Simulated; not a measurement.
# Relaxing TiRu

The calculation used an electronic-structure code, DFT r2SCAN, scalar-relativistic, plane waves, PAW. Run with 500 eV cutoff, 14×14×14 k-mesh, Gaussian smearing of 0.10 eV, no spin polarisation.

What was changed in HfRu: Hf → Ti on all its sites, cell and atoms relaxed.

Input:

```yaml
crystal:
  lattice:
    - [3.0669939038, 0.0, 0.0]
    - [0.0, 3.0669939038, 0.0]
    - [0.0, 0.0, 3.0669939038]
  atoms:
    - { symbol: Ti, position: [0.0, 0.0, 0.0] }
    - { symbol: Ru, position: [0.5, 0.5, 0.5] }
basis:
  ecutwfc: 500
kpoints:
  mp_grid: { grid: [14, 14, 14] }
hamiltonian:
  xc: r2scan
scf:
  occupations: { method: gaussian, width: 0.1 }
output:
  forces: true
  stress: true
  eigenvalues: true
relax:
  adjacent_minimum: "off"
  f_tol: 0.01
  max_steps: 60
  cell: { stress_tol: 0.1 }
```

F is the free energy. Steps run on the plane waves of an earlier cell, but the last one, and at times one on the way, on a freshly chosen basis, so a repeated geometry can differ a little in energy.

Steps:

```tsv
step	F − F(1) (eV)	largest force component (eV/Å)	V (Å³/atom)	P (GPa)
1	0.0000	0.000	14.425	-0.19
2	0.0000	0.000	14.402	0.17
3	0.0000	0.000	14.413	0.00
4	0.0000	0.000	14.413	0.00
```

Relaxed structure:

```cif
data_structure
_symmetry_space_group_name_H-M 'P 1'
_symmetry_Int_Tables_number 1
_cell_length_a 3.0661
_cell_length_b 3.0661
_cell_length_c 3.0661
_cell_angle_alpha 90.000
_cell_angle_beta 90.000
_cell_angle_gamma 90.000
_cell_volume 28.83
loop_
_atom_site_label
_atom_site_type_symbol
_atom_site_fract_x
_atom_site_fract_y
_atom_site_fract_z
_atom_site_occupancy
Ti1 Ti 0.00000 0.00000 0.00000 1
Ru1 Ru 0.50000 0.50000 0.50000 1
```

Symmetry: Pm-3m, No. 221, cubic system. Conventional cell: a = 3.066 Å, b = 3.066 Å, c = 3.066 Å, α = 90.00°, β = 90.00°, γ = 90.00°. Around Ti (site symmetry m-3m) lie 8 Ru at 2.66 Å. Ru (site symmetry m-3m) is surrounded by 8 Ti at 2.66 Å.

The run converged. The run took roughly 40 core-seconds.